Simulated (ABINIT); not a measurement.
A calculation with ABINIT 10.8.3 (patched build) of Li3BrO (ASE script, structure from a POSCAR):

run.py

```python
import json, os
import numpy as np
from ase.units import GPa
from ase.calculators.abinit import Abinit, AbinitProfile
from ase.io import read

atoms = read('POSCAR')

profile = AbinitProfile(command='abinit', pp_paths=[os.path.abspath('pseudos')])
params = dict(
    pps='pawxml', xc='PBE',
    ecut=625.8619,
    pawecutdg=1224.5124,
    kptopt=1,
    ngkpt=[7, 7, 7],
    nshiftk=1,
    shiftk=[0.0, 0.0, 0.0],
    ixc=11,
    nband=15,
    occopt=3,
    tsmear=0.05,
    nstep=100,
    tolvrs=1e-09,
    prtwf=0,
    prtden=0,
)

atoms.calc = Abinit(profile=profile, directory='run', **params)
energy = atoms.get_potential_energy()
forces = atoms.get_forces()
stress = atoms.get_stress()
print(f'energy {energy:.6f} eV')
print('forces (eV/A)')
print(np.round(forces, 5))
print('stress (GPa, Voigt, tension positive)', np.round(stress / GPa, 4))
json.dump(dict(energy=energy, forces=forces.tolist(), stress=stress.tolist(), cell=atoms.cell.tolist(), frac=atoms.get_scaled_positions(wrap=False).tolist()), open('results.json', 'w'))
```

Contents of POSCAR:

```
Li3BrO
1.0
    4.0560000000      0.0000000000      0.0000000000
    0.0000000000      4.0560000000      0.0000000000
    0.0000000000      0.0000000000      4.0560000000
Br O Li
1 1 3
Direct
    0.5000000000      0.5000000000      0.5000000000
    0.0000000000      0.0000000000      0.0000000000
    0.0000000000      0.0000000000      0.5000000000
    0.0000000000      0.5000000000      0.0000000000
    0.5000000000      0.0000000000      0.0000000000
```

Potentials or basis: JTH PAW PBE v2.0.

Command:

```bash
$ python run.py
```

Question: Write the same calculation in another form: native input, structure from a POSCAR.

Answer: As run:

Contents of run.abi:

```
# Pseudopotentials
pp_dirpath "./"
pseudos "Br.GGA_PBE-JTH.xml, O.GGA_PBE-JTH.xml, Li.GGA_PBE-JTH.xml"

# Structure
structure "poscar:POSCAR"
natom 5

# Plane-wave basis
ecut 23.0
pawecutdg 45.0

# k points
kptopt 1
ngkpt 7 7 7
nshiftk 1
shiftk 0.0 0.0 0.0

# Exchange and correlation
ixc 11

# Bands and occupations
nband 15
occopt 3
tsmear 0.05 eV

# SCF cycle
nstep 100
tolvrs 1.0e-9

# Output
iomode 3
prtwf 0
prteig 0
prtebands 0
enunit 2
prtden 1
prtvha 1
prtvclmb 1
prtpot 1
```

POSCAR

```
Li3BrO
1.0
    4.0560000000      0.0000000000      0.0000000000
    0.0000000000      4.0560000000      0.0000000000
    0.0000000000      0.0000000000      4.0560000000
Br O Li
1 1 3
Direct
    0.5000000000      0.5000000000      0.5000000000  Br
    0.0000000000      0.0000000000      0.0000000000  O
    0.0000000000      0.0000000000      0.5000000000  Li
    0.0000000000      0.5000000000      0.0000000000  Li
    0.5000000000      0.0000000000      0.0000000000  Li
```

Potentials or basis: JTH PAW PBE v2.0.

The run is started by

```sh
$ abinit run.abi > log 2>&1
```

Both were run:

|  | ASE script, structure from a POSCAR | native input, structure from a POSCAR |
| --- | --- | --- |
| Pressure | -2.5 GPa | -2.5 GPa |
| Band gap on the k mesh | 4.09 eV, indirect (least direct gap 4.46 eV) | 4.09 eV, indirect (least direct gap 4.46 eV) |
| Valence electrons inside the program's atomic spheres | Br 4.98; O 4.53; Li 2.07 | Br 4.98; O 4.53; Li 2.07 |

Keys that steer only the numerical path or the files written may differ.

Caveat: an odd mesh through Γ misses points on the zone boundary, where band edges often lie.

Run times: of two timed runs behind this (PBE single point; inputs of 5 atoms), the shorter took 29 s of wall time and the longer 30 s, on one thread of Arm Neoverse V1. The hosts were shared, so the times are rough.
